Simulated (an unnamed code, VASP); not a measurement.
## Two plane-wave programs on CuI

```
I Cu
1.0
     4.09020    0.00000    0.00000
     0.00000    4.09020    0.00000
     0.00000    0.00000    6.55146
I Cu
2 2
Direct
  0.00001 0.50492 0.74861
  0.50959 0.00354 0.26260
  0.99713 0.00996 0.00266
  0.50532 0.49484 0.99710
```

Change from the starting cell: atoms moved at random, drawn with an rms of 0.05 Å.

Alike in both runs: task single point; functional PBE; k mesh 7 × 7 × 4; occupations fermi-dirac, width 0.05 eV; no spin polarisation.

```csv
,VASP,unnamed code
version,VASP 6.6.1,unnamed code
potentials or method,"VASP PAW PBE potentials, release 64 (I, Cu)",unnamed-code PAW
plane-wave cutoff (eV),520,420
valence electrons in the cell,36,72
```

The unnamed code gave:

* gap on the k mesh at the Fermi level (eV): 1.61
* least direct gap on the mesh (eV): 1.61
* pressure (GPa): 1.4
* largest component of the traceless stress (GPa): 0.52
* rms of the force components (eV/Å): 0.121

Q: Which values does VASP return?

A: gap on the k mesh at the Fermi level (eV): 1.62; least direct gap on the mesh (eV): 1.62; pressure (GPa): 1.5; largest component of the traceless stress (GPa): 0.52; rms of the force components (eV/Å): 0.124.

Atom by atom the forces differ by 0.003 eV/Å (rms over components). The functional is the same, so the differences come from potentials, cutoffs and numerics. The two sets of potentials don't hold the same shells in valence.

Caveats: spin-orbit coupling is left out, which moves the levels of the heavy elements; odd divisions of the mesh miss points on the zone boundary, where band edges often lie, so the gap on the mesh can be too wide (unnamed code).

Time and hardware:

- unnamed code: 30 s of wall time on 2 threads of an Arm Neoverse V1, started by `dft run input.yaml --threads 2 --pin off --max-ram 5120MiB --backend cpu --events-out ev --progress --plain --runs-dir out`.

Each run was timed once on a host shared with other jobs, which can slow it. A run may also have computed things that aren't shown. The unnamed code was a development build. These times show the scale of the cost.
